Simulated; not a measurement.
A plane-wave DFT run (scalar-relativistic PAW potentials unless the input names others): input and command.

```yaml
crystal:
  lattice:
    - [3.4915956726, 0.0, 0.0]
    - [0.0, 3.4915956726, 0.0]
    - [0.0, 0.0, 5.6092952899]
  atoms:
    - { symbol: Hf, position: [0.5, 0.5, 0.5] }
    - { symbol: Hf, position: [0.0, 0.0, 0.0] }
    - { symbol: O, position: [0.0, 0.5, 0.6932520948] }
    - { symbol: O, position: [0.5, 0.0, 0.8067479052] }
    - { symbol: O, position: [0.5, 0.0, 0.3067479052] }
    - { symbol: O, position: [0.0, 0.5, 0.1932520948] }
basis:
  ecutwfc: 420
kpoints:
  mp_grid: { grid: [8, 8, 6] }
hamiltonian:
  xc: pbe
scf:
  occupations: { method: gaussian, width: 0.05 }
  max_iter: 60
output:
  forces: true
  eigenvalues: true
  stress: true
total_charge: 4
```

```bash
dft run input.yaml --threads 1 --pin off --max-ram 2560MiB --backend cpu --events-out ev --progress --plain --runs-dir out
```

Abridged log:
```
Pseudopotentials: kind: paw
Pseudopotential: Hf, paw, valence charge 26, recommended cutoff 420 eV (normal)
Pseudopotential: O, paw, valence charge 6, recommended cutoff 420 eV (normal)
Functional definition: PBE
Crystal: 6 atoms, lattice volume = 68.384 Å³
Basis set: ecut = 420 eV, 1327 PW (Γ), exchange–correlation on 48×48×80 points (8 copies of the dense FFT grid, shifted against one another)
Bands: 44, of which v1, the nominal top of the filled ones, is band 36 counted from 1 (35 counted from 0)
Symmetry: 16 space group operations
Space group: P42/nmc (ITA 137), of the structure as read, at distance tolerance 4.1e-5 Å
k-points: 60 of 384
Initial density: superposition of atomic densities (neutral atoms scaled as one to the charged cell's electrons: chi_scale 0, normalization atom), corrected by the library's trained network
Initial wavefunctions: pseudopotential atomic-orbital guess
Functional: x = pbe(κ = 0.804, μ = 0.21951497), c = pbe(β = 0.06672455)
SCF iter   1: F=—  HF=-33802.461159 eV  |F-HF|=—  |Δ(HF+E_count)|=         —  Δρ=3.09e-1  dr2=7.61e1  ethr=1.77e-3  ⟨swp⟩=5.9  Hψ=10319  notcnv=0  defer=20
SCF iter   2: F=—  HF=-33810.771420 eV  |F-HF|=—  |Δ(HF+E_count)|=    8.31e0  Δρ=5.54e-1  dr2=1.99e2  ethr=1.77e-3  ⟨swp⟩=7.0  Hψ=9046  notcnv=0  defer=205  recentre
SCF iter   3: F=—  HF=-33791.366915 eV  |F-HF|=—  |Δ(HF+E_count)|=    1.94e1  Δρ=1.91e-1  dr2=2.41e1  ethr=1.77e-3  ⟨swp⟩=4.4  Hψ=8631  notcnv=0  defer=103
SCF iter   4: F=—  HF=-33779.282855 eV  |F-HF|=—  |Δ(HF+E_count)|=    1.21e1  Δρ=8.05e-2  dr2=4.11e0  ethr=1.77e-3  ⟨swp⟩=3.5  Hψ=7606  notcnv=0  defer=115
SCF iter   5: F=—  HF=-33776.292004 eV  |F-HF|=—  |Δ(HF+E_count)|=    2.99e0  Δρ=2.50e-2  dr2=2.63e-1  ethr=1.77e-3  ⟨swp⟩=3.8  Hψ=7606  notcnv=0  defer=123
SCF iter   6: F=—  HF=-33776.051651 eV  |F-HF|=—  |Δ(HF+E_count)|=   2.40e-1  Δρ=4.11e-3  dr2=6.76e-3  ethr=3.65e-4  ⟨swp⟩=2.5  Hψ=5681  notcnv=0  defer=124
SCF iter   7: F=—  HF=-33776.056176 eV  |F-HF|=—  |Δ(HF+E_count)|=   4.52e-3  Δρ=3.54e-3  dr2=7.46e-3  ethr=9.40e-6  ⟨swp⟩=2.1  Hψ=4194  notcnv=0  defer=124
SCF iter   8: F=—  HF=-33776.054442 eV  |F-HF|=—  |Δ(HF+E_count)|=   1.73e-3  Δρ=2.47e-3  dr2=3.93e-3  ethr=9.40e-6  ⟨swp⟩=1.0  Hψ=2516  notcnv=0  defer=124
SCF iter   9: F=—  HF=-33776.052490 eV  |F-HF|=—  |Δ(HF+E_count)|=   1.95e-3  Δρ=1.20e-3  dr2=9.19e-4  ethr=5.46e-6  ⟨swp⟩=2.5  Hψ=4975  notcnv=0  defer=124
SCF iter  10: F=—  HF=-33776.051970 eV  |F-HF|=—  |Δ(HF+E_count)|=   5.21e-4  Δρ=5.89e-5  dr2=1.14e-6  ethr=1.28e-6  ⟨swp⟩=2.0  Hψ=4674  notcnv=0  defer=124
SCF iter  11: F=—  HF=-33776.051914 eV  |F-HF|=—  |Δ(HF+E_count)|=   5.54e-5  Δρ=2.77e-5  dr2=3.04e-7  ethr=1.58e-9  ⟨swp⟩=2.2  Hψ=4789  notcnv=0  defer=124
SCF iter  12: F=-33776.051914 eV  HF=-33776.051914 eV  |F-HF|=8.91e-9  |Δ(HF+E_count)|=   5.42e-8  Δρ=4.80e-6  dr2=1.09e-8  ethr=1.39e-10  ⟨swp⟩=12.2  Hψ=12926  notcnv=0
SCF 1 converged in 12 iterations: F = -33776.051914 eV  dr2 = 1.09e-8
SCF converged after 12 iterations
Free energy (F): -33776.051914 eV
Harris-Foulkes:  -33776.051914 eV  (|F-HF|=8.91e-9)
Internal energy: -33776.040278 eV  (E = F + TS)
E sigma→0 (E₀):  -33776.046096 eV
Entropy (-TS):   -0.011636 eV (-1.939 meV/atom)
Fermi energy:    12.318111 eV
--- Forces (eV/Å), atoms counted from 1 ---
  atom   1  Hf     0.00000000     0.00000000     0.00000000
  atom   2  Hf     0.00000000     0.00000000     0.00000000
  atom   3  O      0.00000000     0.00000000     2.00486030
  atom   4  O      0.00000000     0.00000000    -2.00486030
  atom   5  O      0.00000000     0.00000000    -2.00486030
  atom   6  O      0.00000000     0.00000000     2.00486030
--- Stress (GPa, compression-positive) ---
       52.678856       0.000000       0.000000
        0.000000      52.678856       0.000000
        0.000000       0.000000      48.236826
  P = ⅓ Tr σ = 51.1982 GPa (511.982 kbar)
```

What is wrong with this input?

The fault is a net charge on a solid that should be neutral, 4 electrons a cell too few, offset by a uniform background, so that energy and pressure hang on that convention (total_charge: not typed → 4, the first being the value of the sound run). Setting it back cures it. The run converged all the same, with a total energy on another zero, pressure 51.20 GPa (with the neutralising background of the charged cell), largest force 2.005 eV/Å, no gap on the mesh, so convergence alone doesn't show that an input is right. A reference run from the same start on usual settings converged with pressure 2.43 GPa, largest force 0.483 eV/Å, gap on the mesh 4.43 eV.

Time: 13 s on 1 thread of Arm Neoverse V2 (shared host), peak memory 0.41 GiB.